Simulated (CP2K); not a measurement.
Input of a CP2K 2026.2 run:

The input wc_scf.inp:

```
&GLOBAL
  PROJECT wc_scf
  RUN_TYPE ENERGY_FORCE
  PRINT_LEVEL LOW
&END GLOBAL
&FORCE_EVAL
  METHOD QS
  STRESS_TENSOR ANALYTICAL
  &DFT
    BASIS_SET_FILE_NAME BASIS_MOLOPT_UZH
    POTENTIAL_FILE_NAME POTENTIAL_UZH
    &MGRID
      CUTOFF 450
      REL_CUTOFF 60
      NGRIDS 5
    &END MGRID
    &QS
      METHOD GPW
      EPS_DEFAULT 1.0E-10
    &END QS
    &KPOINTS
      SCHEME MONKHORST-PACK 10 10 9
      GAMMA_CENTERED T
      SYMMETRY T
      SYMMETRY_BACKEND SPGLIB
    &END KPOINTS
    &SCF
      SCF_GUESS ATOMIC
      EPS_SCF 1.0E-6
      MAX_SCF 100
      ADDED_MOS 13
      CHOLESKY OFF
      EPS_EIGVAL 1.0E-7
      &DIAGONALIZATION ON
        ALGORITHM STANDARD
      &END DIAGONALIZATION
      &MIXING ON
        METHOD BROYDEN_MIXING
        ALPHA 0.4
        BETA 1.5
        NBUFFER 8
      &END MIXING
      &SMEAR ON
        METHOD FERMI_DIRAC
        ELECTRONIC_TEMPERATURE 580.23
      &END SMEAR
    &END SCF
    &XC
      &XC_FUNCTIONAL
        &GGA_X_PBE_SOL
        &END GGA_X_PBE_SOL
        &GGA_C_PBE_SOL
        &END GGA_C_PBE_SOL
      &END XC_FUNCTIONAL
    &END XC
    &PRINT
      &KPOINTS ON
      &END KPOINTS
      &MULLIKEN ON
      &END MULLIKEN
      &MO ON
        ENERGIES T
        OCCUPATION_NUMBERS T
        &EACH
          QS_SCF 0
        &END EACH
        ADD_LAST NUMERIC
      &END MO
      &LOWDIN ON
      &END LOWDIN
      &HIRSHFELD ON
        SHAPE_FUNCTION DENSITY
      &END HIRSHFELD
    &END PRINT
  &END DFT
  &SUBSYS
    &CELL
      ABC 2.9065000000 2.9065000000 2.8366000000
      ALPHA_BETA_GAMMA 90.0000000000 90.0000000000 120.0000000000
      PERIODIC XYZ
    &END CELL
    &COORD
      W   0.0000000000 0.0000000000 0.0000000000
      C   1.4532500001 0.8390342786 1.4183000000
    &END COORD
    &KIND W
      BASIS_SET TZVP-MOLOPT-PBE-GTH-q14
      POTENTIAL GTH-PBE-q14
    &END KIND
    &KIND C
      BASIS_SET TZVP-MOLOPT-PBE-GTH-q4
      POTENTIAL GTH-PBE-q4
    &END KIND
    &PRINT
      &ATOMIC_COORDINATES ON
      &END ATOMIC_COORDINATES
      &CELL ON
      &END CELL
    &END PRINT
  &END SUBSYS
  &PRINT
    &FORCES ON
    &END FORCES
    &STRESS_TENSOR ON
    &END STRESS_TENSOR
  &END PRINT
&END FORCE_EVAL
```

Potentials or basis: POTENTIAL_UZH W GTH-PBE-q14, C GTH-PBE-q4; TZVP-MOLOPT-PBE-GTH basis.

Command:

```console
$ OMP_NUM_THREADS=1 cp2k.psmp -i wc_scf.inp -o wc_scf.out
```

(1) Estimate the Mulliken charges.

(2) Predict the band gap on the k mesh.

(3) Predict the pressure.

## Answers

(1) W -0.13; C +0.13 e.

(2) none (metal or under the smearing width).

(3) -4.0 GPa.

Caveat: the potentials were made for another functional, which shifts forces and pressure; the basis of atomic orbitals isn't converged, which shifts pressures, moduli and gaps.

Time and hardware: the PBEsol single point behind this (2 atoms in its input) took 95 s of wall time on one thread of Arm Neoverse V2. The host was shared with other jobs.
